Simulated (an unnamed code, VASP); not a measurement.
# Two plane-wave programs on Mg3Sb

File INCAR:

```
SYSTEM = Mg3Sb
PREC = Accurate
ENCUT = 520
EDIFF = 1E-7
ISMEAR = -1
SIGMA = 0.05
LREAL = .False.
LASPH = .True.
NELM = 60
ALGO = Normal
ISIF = 2
LWAVE = .False.
LCHARG = .False.
GGA = PE
NBANDS = 14
```

KPOINTS

```
Automatic mesh
0
Gamma
  6 6 6
  0 0 0
```

File POSCAR:

```
Mg3Sb
1.0
    0.0000000000      3.6014755866      3.6014755866
    3.6014755866      0.0000000000      3.6014755866
    3.6014755866      3.6014755866      0.0000000000
Sb Mg
1 3
Direct
    0.5000000000      0.5000000000      0.5000000000
    0.7500000000      0.7500000000      0.7500000000
    0.2500000000      0.2500000000      0.2500000000
    0.0000000000      0.0000000000      0.0000000000
```

The input input.yaml:

```yaml
crystal:
  lattice:
    - [0.0, 3.6014755866, 3.6014755866]
    - [3.6014755866, 0.0, 3.6014755866]
    - [3.6014755866, 3.6014755866, 0.0]
  atoms:
    - { symbol: Sb, position: [0.5, 0.5, 0.5] }
    - { symbol: Mg, position: [0.75, 0.75, 0.75] }
    - { symbol: Mg, position: [0.25, 0.25, 0.25] }
    - { symbol: Mg, position: [0.0, 0.0, 0.0] }
hamiltonian:
  xc: pbe
  pseudopotentials: { kind: paw }
kpoints:
  mp_grid: { grid: [6, 6, 6] }
scf:
  occupations: { method: fermi_dirac, width: 0.05 }
output:
  forces: true
  stress: true
  eigenvalues: true
  write_density: true
  write_potential: true
  elf: true
  volumetric_format: npy
```

Change from the starting cell: volume scaled by 0.96.

Alike in both runs: task single point; functional PBE; k mesh 6 × 6 × 6; occupations fermi-dirac, width 0.05 eV; no spin polarisation.

|  | VASP | unnamed code |
| --- | --- | --- |
| version | VASP 6.6.1 | unnamed code |
| potentials or method | VASP PAW PBE potentials, release 64 (Sb, Mg) | unnamed-code PAW |
| plane-wave cutoff (eV) | 520 | 420 |
| valence electrons in the cell | 11 | 45 |

|  | VASP | unnamed code | unnamed code less VASP |
| --- | --- | --- | --- |
| gap on the k mesh at the Fermi level (eV) | none | none | - |
| pressure (GPa) | 1.4 | 1.4 | +0.06 |

A gap of «none» marks a metal or a gap that the smearing closes. With one functional, cell and mesh, what is left measures potentials, basis and numerics. The two sets of potentials don't hold the same shells in valence.

The runs have no spin-orbit coupling, so splittings on Sb are missing.

Run times:

- unnamed code: 1.6 s of wall time on 2 threads of an Arm Neoverse V1, started by `dft run input.yaml --threads 2 --pin off --max-ram 5120MiB --backend cpu --events-out ev --progress --plain --runs-dir out`.

Each run was timed once on a host shared with other jobs, which can slow it. A time includes anything else that the run computed. The unnamed code was a development build. These times show the scale of the cost.
